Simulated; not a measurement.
**BaCo2As2 (I4/mmm): magnetic orders compared**

Aim: at the geometry relaxed with parallel moments, start BaCo2As2 (I4/mmm) in several magnetic orders and compare their energies.

Program: an electronic-structure code. Level of theory: DFT LDA, scalar-relativistic, plane waves, PAW. These are calculated values, not measurements.

## 1. The system as given

The structure is tetragonal, space group I4/mmm (No. 139). Conventional cell: a = 3.770 Å, b = 3.770 Å, c = 12.735 Å, α = 90.00°, β = 90.00°, γ = 90.00°. Around Ba (site symmetry 4/mmm) lie 8 As at 3.28 Å and 8 Co at 3.70 Å and 4 Ba at 3.77 Å. Co (site symmetry -4m2) is surrounded by 4 As at 2.27 Å. As (site symmetry 4mm) is surrounded by 4 Co at 2.27 Å and 4 Ba at 3.28 Å.

Coordinates:

```
Ba Co As
1.0
    -1.88503    1.88503    6.36755
     1.88503   -1.88503    6.36755
     1.88503    1.88503   -6.36755
Ba Co As
1 2 2
Direct
  0.00000 0.00000 0.00000
  0.75000 0.25000 0.50000
  0.25000 0.75000 0.50000
  0.64999 0.64999 0.00000
  0.35001 0.35001 0.00000
```

An earlier run at LDA left this cell at 18.101 Å³/atom and 0.00 GPa (14×14×14 mesh).

## 2. Antiferromagnetic, in the cell as typed

input.yaml reads:

```yaml
crystal:
  lattice:
    - [-1.8850263801, 1.8850263801, 6.3675471974]
    - [1.8850263801, -1.8850263801, 6.3675471974]
    - [1.8850263801, 1.8850263801, -6.3675471974]
  atoms:
    - { symbol: Ba, position: [0.0, 0.0, 0.0] }
    - { symbol: Co, position: [0.75, 0.25, 0.5], spin: 1.5 }
    - { symbol: Co, position: [0.25, 0.75, 0.5], spin: -1.5 }
    - { symbol: As, position: [0.6499872198, 0.6499872198, 0.0] }
    - { symbol: As, position: [0.3500127802, 0.3500127802, 0.0] }
basis:
  ecutwfc: 420
  ecutrho_ratio: 4
kpoints:
  mp_grid: { grid: [14, 14, 14] }
hamiltonian:
  xc: lda
scf:
  occupations: { method: gaussian, width: 0.05 }
  lower_state_search: "off"
output:
  forces: true
  stress: true
  eigenvalues: true
  populations: true
magnetization:
  spin_polarized: true
```

On the command line:

```console
dft run input.yaml --threads 4 --pin off --max-ram 10240MiB --backend cpu --events-out ev --progress --plain --runs-dir out
```

The program printed, cut to the lines that bear on the results:

```text
Warning: RAYON_NUM_THREADS=4 ignored (pool sized by the plan → 4); use --threads N
[...]
Pseudopotentials: kind: paw
Pseudopotential: Ba, paw, valence charge 10, recommended cutoff 420 eV (normal), Ba.paw
Pseudopotential: Co, paw, valence charge 17, recommended cutoff 420 eV (normal), Co.paw
Pseudopotential: As, paw, valence charge 15, recommended cutoff 420 eV (normal), As.paw
Functional definition: SPW92
[...]
Crystal: 5 atoms, lattice volume = 90.504 Å³
Basis set: ecut = 420 eV, 1785 PW (Γ), FFT grids on a1+a3, a2+a3, a3
Bands: 47, of which v1, the nominal top of the filled ones, is band 37 counted from 1 (36 counted from 0)
Symmetry: 8 space group operations
Space group: I-4m2 (ITA 119), of the structure as read, at distance tolerance 4.5e-5 Å
Magnetic group: BNS 139.538 (UNI 1198), of the structure as read, at distance tolerance 4.5e-5 Å
k-points: 244 of 2744 (time reversal used)
[...]
Starting moments: Σ|m| = 3 μB on 2 of 5 sites
Starting magnetic order: antiferromagnet; an inversion exchanges its spin sublattices: spin-degenerate at every k-point
[...]
SCF iter   1: F=—  HF=-25457.183981 eV  |F-HF|=—  |Δ(HF+E_count)|=         —  Δρ=5.94e-2 (↑5.94e-2 ↓5.94e-2)  dr2=5.97e0  dr2_m=1.81e0  M=-0.000 μB ∫|m|=1.456 μB  β_m=0.30  ethr=3.10e-3  ⟨swp⟩=8.0  Hψ=111861  notcnv=0  defer=234
[...]
spin=Collinear: Kerker preconditioning applied to the charge; magnetization (m = ρ↑ − ρ↓) channel mixes plain (no charge-response kernel on spin).
[...]
WARN: the starting moments were not kept: the SCF closed with an absolute magnetisation of 1.1e-5 μB, where they sum to 3 μB in size (2 sites). That is at most 0.1 of that sum. Measured as dr2_m measures the in/out step, that magnetisation stands 1.2e-10 eV from none, at or under the [...]
SCF converged after 21 iterations
Magnetization: -0.0000 μB (37.0000 up, 37.0000 down)
Absolute magnetization: 0.0000 μB (∫|ρ↑−ρ↓|, with the PAW one-centre terms)
Spin contamination: 0.0000 ħ² per cell (⟨S²⟩ above its minimum at these occupations)
Per-site moments (μB) at R_I (Å): [(-3.4958830904709387e-7, 1.3527947577539599), (-4.014056293906056e-6, 0.938432089244121), (-5.194235144020245e-6, 0.938432089244121), (1.3194778115075516e-8, 0.938432089244121), (1.3194778111311996e-8, 0.938432089244121)]
Free energy (F): -25456.037097 eV
[...]
E sigma→0 (E₀):  -25456.034126 eV
Entropy (-TS):   -0.005942 eV (-1.188 meV/atom)
Fermi energy:    13.918803 eV
[...]
--- Forces (eV/Å), atoms counted from 1 ---
  atom   1  Ba    -0.00000000    -0.00000000    -0.00000000
  atom   2  Co    -0.00000000     0.00000000    -0.00000000
  atom   3  Co     0.00000000    -0.00000000     0.00000000
  atom   4  As     0.00000000     0.00000000     0.00031926
  atom   5  As    -0.00000000     0.00000000    -0.00031926
[...]
--- Stress (GPa, compression-positive) ---
        0.003595       0.000000      -0.000000
        0.000000       0.003595       0.000000
       -0.000000       0.000000       0.005545
  P = ⅓ Tr σ = 0.0042 GPa (0.042 kbar)
--- Band table (eV; the first three rows and the last of 488) ---
[...]
--- Löwdin populations: 5 sites ---
  site symbol       q [e]    m [muB]
     0     Ba      8.3339    -0.0000
     1     Co     16.6357    -0.0000
     2     Co     16.6358    -0.0000
     3     As     15.7005    -0.0000
     4     As     15.7005    -0.0000
  spilling = 0.013426 (of n_electrons = 74.000000)
```

Run time: 2.9 min. Hardware: 4 threads of Arm Neoverse V1, shared host; peak memory 1.5 GiB.

In short: volume 18.101 Å³/atom, pressure 0.00 GPa, no gap, no moment left.

In this order, neighbours among magnetic atoms: 0 of 4 parallel, 4 of 4 parallel (shell by shell, nearest first).

## 3. Ferromagnetic, larger cell

input.yaml reads:

```yaml
crystal:
  lattice:
    - [3.7700527602, 0.0, 0.0]
    - [0.0, 3.7700527602, 0.0]
    - [0.0, 0.0, 12.7350943948]
  atoms:
    - { symbol: Ba, position: [0.0, 0.0, 0.0] }
    - { symbol: Co, position: [0.0, 0.5, 0.25], spin: 1.5 }
    - { symbol: Co, position: [0.5, 0.0, 0.25], spin: 1.5 }
    - { symbol: As, position: [0.0, 0.0, 0.6499872198] }
    - { symbol: As, position: [0.0, 0.0, 0.3500127802] }
    - { symbol: Ba, position: [0.5, 0.5, 0.5] }
    - { symbol: Co, position: [0.5, 1.0, 0.75], spin: 1.5 }
    - { symbol: Co, position: [1.0, 0.5, 0.75], spin: 1.5 }
    - { symbol: As, position: [0.5, 0.5, 1.1499872198] }
    - { symbol: As, position: [0.5, 0.5, 0.8500127802] }
basis:
  ecutwfc: 420
  ecutrho_ratio: 4
kpoints:
  mp_grid: { grid: [8, 8, 4] }
hamiltonian:
  xc: lda
scf:
  occupations: { method: gaussian, width: 0.05 }
  lower_state_search: "off"
output:
  forces: true
  stress: true
  eigenvalues: true
  populations: true
magnetization:
  spin_polarized: true
```

On the command line:

```console
dft run input.yaml --threads 4 --pin off --max-ram 10240MiB --backend cpu --events-out ev --progress --plain --runs-dir out
```

The program printed, cut to the lines that bear on the results:

```text
Warning: RAYON_NUM_THREADS=4 ignored (pool sized by the plan → 4); use --threads N
[...]
[... 5 set-up lines as earlier in the session ...]
[...]
Crystal: 10 atoms, lattice volume = 181.008 Å³
Basis set: ecut = 420 eV, 3523 PW (Γ)
Bands: 93, of which v1, the nominal top of the filled ones, is band 74 counted from 1 (73 counted from 0)
Symmetry: 32 space group operations
Space group: I4/mmm (ITA 139), of the structure as read, at distance tolerance 5.7e-5 Å
Magnetic group: BNS 139.531 (UNI 1191), of the structure as read, at distance tolerance 5.7e-5 Å
k-points: 45 of 256
[...]
Starting moments: Σ|m| = 6 μB on 4 of 10 sites
[...]
WARN: the starting moments were not kept: the SCF closed with an absolute magnetisation of 1.3e-5 μB, where they sum to 6 μB in size (4 sites). That is at most 0.1 of that sum. Measured as dr2_m measures the in/out step, that magnetisation stands 1.0e-10 eV from none, at or under the [...]
  atom   1  Ba     0.00000000     0.00000000     0.00000000
  atom   2  Co     0.00000000     0.00000000    -0.00000000
  atom   3  Co     0.00000000    -0.00000000     0.00000000
  atom   4  As     0.00000000     0.00000000    -0.02252575
  atom   5  As     0.00000000     0.00000000     0.02252575
  atom   6  Ba     0.00000000     0.00000000     0.00000000
  atom   7  Co     0.00000000     0.00000000     0.00000000
  atom   8  Co     0.00000000    -0.00000000    -0.00000000
[...]
--- Stress (GPa, compression-positive) ---
       -0.064625       0.000000       0.000000
        0.000000      -0.064625       0.000000
        0.000000       0.000000       0.049645
  P = ⅓ Tr σ = -0.0265 GPa (-0.265 kbar)
--- Band table (eV; the first three rows and the last of 90) ---
[...]
--- Löwdin populations: 10 sites ---
  site symbol       q [e]    m [muB]
     0     Ba      8.3319     0.0000
     1     Co     16.6350    -0.0000
     2     Co     16.6350    -0.0000
     3     As     15.7023    -0.0000
     4     As     15.7023    -0.0000
     5     Ba      8.3319     0.0000
     6     Co     16.6350    -0.0000
     7     Co     16.6350    -0.0000
     8     As     15.7023    -0.0000
     9     As     15.7023    -0.0000
  spilling = 0.013423 (of n_electrons = 148.000000)
```

Run time: 76 s. Hardware: 4 threads of Arm Neoverse V1, shared host; peak memory 1.3 GiB.

In short: volume 18.101 Å³/atom, pressure -0.03 GPa, a metal on this mesh, no moment left.

## 4. Antiferromagnetic, propagation vector (1, 1, 1)

input.yaml: that of step 3 with these lines changed.

```diff
@@ -8,3 +8,3 @@
     - { symbol: Co, position: [0.0, 0.5, 0.25], spin: 1.5 }
-    - { symbol: Co, position: [0.5, 0.0, 0.25], spin: 1.5 }
+    - { symbol: Co, position: [0.5, 0.0, 0.25], spin: -1.5 }
     - { symbol: As, position: [0.0, 0.0, 0.6499872198] }
@@ -12,3 +12,3 @@
     - { symbol: Ba, position: [0.5, 0.5, 0.5] }
-    - { symbol: Co, position: [0.5, 1.0, 0.75], spin: 1.5 }
+    - { symbol: Co, position: [0.5, 1.0, 0.75], spin: -1.5 }
     - { symbol: Co, position: [1.0, 0.5, 0.75], spin: 1.5 }
```

On the command line:

```console
dft run input.yaml --threads 4 --pin off --max-ram 10240MiB --backend cpu --events-out ev --progress --plain --runs-dir out
```

The program printed, cut to the lines that bear on the results:

```text
Warning: RAYON_NUM_THREADS=4 ignored (pool sized by the plan → 4); use --threads N
[...]
[... 5 set-up lines as earlier in the session ...]
[...]
Crystal: 10 atoms, lattice volume = 181.008 Å³
Basis set: ecut = 420 eV, 3523 PW (Γ)
Bands: 93, of which v1, the nominal top of the filled ones, is band 74 counted from 1 (73 counted from 0)
Symmetry: 16 space group operations
Space group: P42/mmc (ITA 131), of the structure as read, at distance tolerance 5.7e-5 Å
Magnetic group: BNS 131.446 (UNI 1106), of the structure as read, at distance tolerance 5.7e-5 Å
k-points: 45 of 256
[...]
Starting moments: Σ|m| = 6 μB on 4 of 10 sites
Starting magnetic order: antiferromagnet; a translation exchanges its spin sublattices: spin-degenerate at every k-point
[...]
WARN: the starting moments were not kept: the SCF closed with an absolute magnetisation of 1.1e-4 μB, where they sum to 6 μB in size (4 sites). That is at most 0.1 of that sum. Measured as dr2_m measures the in/out step, that magnetisation stands 7.1e-9 eV from none, at or under the [...]
  atom   1  Ba     0.00000000    -0.00000000     0.00000000
  atom   2  Co     0.00000000     0.00000000    -0.00000000
  atom   3  Co     0.00000000     0.00000000     0.00000000
  atom   4  As     0.00000000     0.00000000    -0.02251767
  atom   5  As     0.00000000     0.00000000     0.02251767
  atom   6  Ba    -0.00000000     0.00000000     0.00000000
  atom   7  Co     0.00000000     0.00000000     0.00000000
  atom   8  Co     0.00000000     0.00000000     0.00000000
[...]
--- Stress (GPa, compression-positive) ---
       -0.064428       0.000000       0.000000
        0.000000      -0.064428       0.000000
        0.000000       0.000000       0.049668
  P = ⅓ Tr σ = -0.0264 GPa (-0.264 kbar)
--- Band table (eV; the first three rows and the last of 90) ---
[...]
--- Löwdin populations: 10 sites ---
  site symbol       q [e]    m [muB]
     0     Ba      8.3319    -0.0000
     1     Co     16.6351    -0.0000
     2     Co     16.6351    -0.0000
     3     As     15.7023    -0.0000
     4     As     15.7023    -0.0000
     5     Ba      8.3319    -0.0000
     6     Co     16.6351    -0.0000
     7     Co     16.6351    -0.0000
     8     As     15.7023    -0.0000
     9     As     15.7023    -0.0000
  spilling = 0.013423 (of n_electrons = 148.000000)
```

Wall time 82 s (4 threads of Arm Neoverse V1, shared host); peak memory 1.4 GiB.

In short: volume 18.101 Å³/atom, pressure -0.03 GPa, no gap, no moment left.

In this order, neighbours among magnetic atoms: 0 of 4 parallel, 4 of 4 parallel (shell by shell, nearest first).

## 5. Antiferromagnetic, propagation vector (1, 1, 1)

input.yaml: that of step 4 with these lines changed.

```diff
@@ -8,3 +8,3 @@
     - { symbol: Co, position: [0.0, 0.5, 0.25], spin: 1.5 }
-    - { symbol: Co, position: [0.5, 0.0, 0.25], spin: -1.5 }
+    - { symbol: Co, position: [0.5, 0.0, 0.25], spin: 1.5 }
     - { symbol: As, position: [0.0, 0.0, 0.6499872198] }
@@ -13,3 +13,3 @@
     - { symbol: Co, position: [0.5, 1.0, 0.75], spin: -1.5 }
-    - { symbol: Co, position: [1.0, 0.5, 0.75], spin: 1.5 }
+    - { symbol: Co, position: [1.0, 0.5, 0.75], spin: -1.5 }
     - { symbol: As, position: [0.5, 0.5, 1.1499872198] }
```

On the command line:

```console
dft run input.yaml --threads 4 --pin off --max-ram 10240MiB --backend cpu --events-out ev --progress --plain --runs-dir out
```

The program printed, cut to the lines that bear on the results:

```text
Warning: RAYON_NUM_THREADS=4 ignored (pool sized by the plan → 4); use --threads N
[...]
[... 5 set-up lines as earlier in the session ...]
[...]
Crystal: 10 atoms, lattice volume = 181.008 Å³
Basis set: ecut = 420 eV, 3523 PW (Γ)
Bands: 93, of which v1, the nominal top of the filled ones, is band 74 counted from 1 (73 counted from 0)
[... 1 set-up line as earlier in the session ...]
Space group: P4/nmm (ITA 129), of the structure as read, at distance tolerance 5.7e-5 Å
Magnetic group: BNS 129.422 (UNI 1082), of the structure as read, at distance tolerance 5.7e-5 Å
k-points: 45 of 256
[...]
Starting moments: Σ|m| = 6 μB on 4 of 10 sites
Starting magnetic order: antiferromagnet; a translation exchanges its spin sublattices: spin-degenerate at every k-point
[...]
WARN: the starting moments were not kept: the SCF closed with an absolute magnetisation of 9.6e-5 μB, where they sum to 6 μB in size (4 sites). That is at most 0.1 of that sum. Measured as dr2_m measures the in/out step, that magnetisation stands 5.0e-9 eV from none, at or under the [...]
  atom   1  Ba     0.00000000     0.00000000    -0.00000065
  atom   2  Co     0.00000000     0.00000000    -0.00000000
  atom   3  Co     0.00000000     0.00000000     0.00000000
  atom   4  As     0.00000000     0.00000000    -0.02251974
  atom   5  As     0.00000000     0.00000000     0.02251925
  atom   6  Ba     0.00000000     0.00000000     0.00000065
  atom   7  Co     0.00000000     0.00000000     0.00000000
  atom   8  Co     0.00000000     0.00000000     0.00000000
[...]
--- Stress (GPa, compression-positive) ---
       -0.064427       0.000000       0.000000
        0.000000      -0.064427       0.000000
        0.000000       0.000000       0.049656
  P = ⅓ Tr σ = -0.0264 GPa (-0.264 kbar)
--- Band table (eV; the first three rows and the last of 90) ---
[...]
--- Löwdin populations: 10 sites ---
  site symbol       q [e]    m [muB]
     0     Ba      8.3319     0.0000
     1     Co     16.6351     0.0000
     2     Co     16.6351     0.0000
     3     As     15.7023     0.0000
     4     As     15.7023     0.0000
     5     Ba      8.3319     0.0000
     6     Co     16.6351     0.0000
     7     Co     16.6351     0.0000
     8     As     15.7023     0.0000
     9     As     15.7023     0.0000
  spilling = 0.013423 (of n_electrons = 148.000000)
```

It took 78 s on 4 threads of Arm Neoverse V1, shared host; peak memory 1.3 GiB.

Read off: volume 18.101 Å³/atom, pressure -0.03 GPa, no gap, no moment left.

In this order, neighbours among magnetic atoms: 4 of 4 parallel, 4 of 4 parallel (shell by shell, nearest first).

## 6. Ferromagnetic, larger cell

input.yaml reads:

```yaml
crystal:
  lattice:
    - [1.8850263801, -1.8850263801, -6.3675471974]
    - [1.8850263801, -1.8850263801, 6.3675471974]
    - [-3.7700527602, -3.7700527602, 0.0]
  atoms:
    - { symbol: Ba, position: [0.0, 0.0, 0.0] }
    - { symbol: Co, position: [-0.5, 0.0, -0.25], spin: 1.5 }
    - { symbol: Co, position: [0.0, 0.5, -0.25], spin: 1.5 }
    - { symbol: As, position: [-0.6499872198, 0.6499872198, 0.0] }
    - { symbol: As, position: [-0.3500127802, 0.3500127802, 0.0] }
    - { symbol: Ba, position: [0.5, 0.5, 0.5] }
    - { symbol: Co, position: [0.0, 0.5, 0.25], spin: 1.5 }
    - { symbol: Co, position: [0.5, 1.0, 0.25], spin: 1.5 }
    - { symbol: As, position: [-0.1499872198, 1.1499872198, 0.5] }
    - { symbol: As, position: [0.1499872198, 0.8500127802, 0.5] }
basis:
  ecutwfc: 420
  ecutrho_ratio: 4
kpoints:
  mp_grid: { grid: [6, 6, 6] }
hamiltonian:
  xc: lda
scf:
  occupations: { method: gaussian, width: 0.05 }
  lower_state_search: "off"
output:
  forces: true
  stress: true
  eigenvalues: true
  populations: true
magnetization:
  spin_polarized: true
```

On the command line:

```console
dft run input.yaml --threads 4 --pin off --max-ram 10240MiB --backend cpu --events-out ev --progress --plain --runs-dir out
```

The program printed, cut to the lines that bear on the results:

```text
Warning: RAYON_NUM_THREADS=4 ignored (pool sized by the plan → 4); use --threads N
[...]
[... 5 set-up lines as earlier in the session ...]
[...]
Crystal: 10 atoms, lattice volume = 181.008 Å³
Basis set: ecut = 420 eV, 3561 PW (Γ)
Bands: 93, of which v1, the nominal top of the filled ones, is band 74 counted from 1 (73 counted from 0)
[... 2 set-up lines as earlier in the session ...]
Magnetic group: BNS 139.531 (UNI 1191), of the structure as read, at distance tolerance 5.7e-5 Å
k-points: 52 of 216
[...]
Starting moments: Σ|m| = 6 μB on 4 of 10 sites
[...]
WARN: the starting moments were not kept: the SCF closed with an absolute magnetisation of 1.9e-6 μB, where they sum to 6 μB in size (4 sites). That is at most 0.1 of that sum. Measured as dr2_m measures the in/out step, that magnetisation stands 5.9e-13 eV from none, at or under the [...]
  atom   1  Ba     0.00000000    -0.00000000     0.00000000
  atom   2  Co     0.00000000     0.00000000     0.00000000
  atom   3  Co     0.00000000    -0.00000000     0.00000000
  atom   4  As    -0.00000000     0.00000000     0.00349528
  atom   5  As     0.00000000     0.00000000    -0.00349528
  atom   6  Ba     0.00000000    -0.00000000     0.00000000
  atom   7  Co     0.00000000     0.00000000     0.00000000
  atom   8  Co     0.00000000    -0.00000000     0.00000000
[...]
--- Stress (GPa, compression-positive) ---
        0.073951      -0.030731       0.000000
       -0.030731       0.073951       0.000000
        0.000000       0.000000      -0.112595
  P = ⅓ Tr σ = 0.0118 GPa (0.118 kbar)
--- Band table (eV; the first three rows and the last of 104) ---
[...]
--- Löwdin populations: 10 sites ---
  site symbol       q [e]    m [muB]
     0     Ba      8.3352     0.0000
     1     Co     16.6367     0.0000
     2     Co     16.6367     0.0000
     3     As     15.6979    -0.0000
     4     As     15.6979    -0.0000
     5     Ba      8.3352     0.0000
     6     Co     16.6367     0.0000
     7     Co     16.6367     0.0000
     8     As     15.6979    -0.0000
     9     As     15.6979    -0.0000
  spilling = 0.013455 (of n_electrons = 148.000000)
```

Run time: 1.7 min. Hardware: 4 threads of Arm Neoverse V1, shared host; peak memory 1.5 GiB.

Result: volume 18.101 Å³/atom, pressure 0.01 GPa, a metal on this mesh, no moment left.

(Continued in part 2 of 2.)
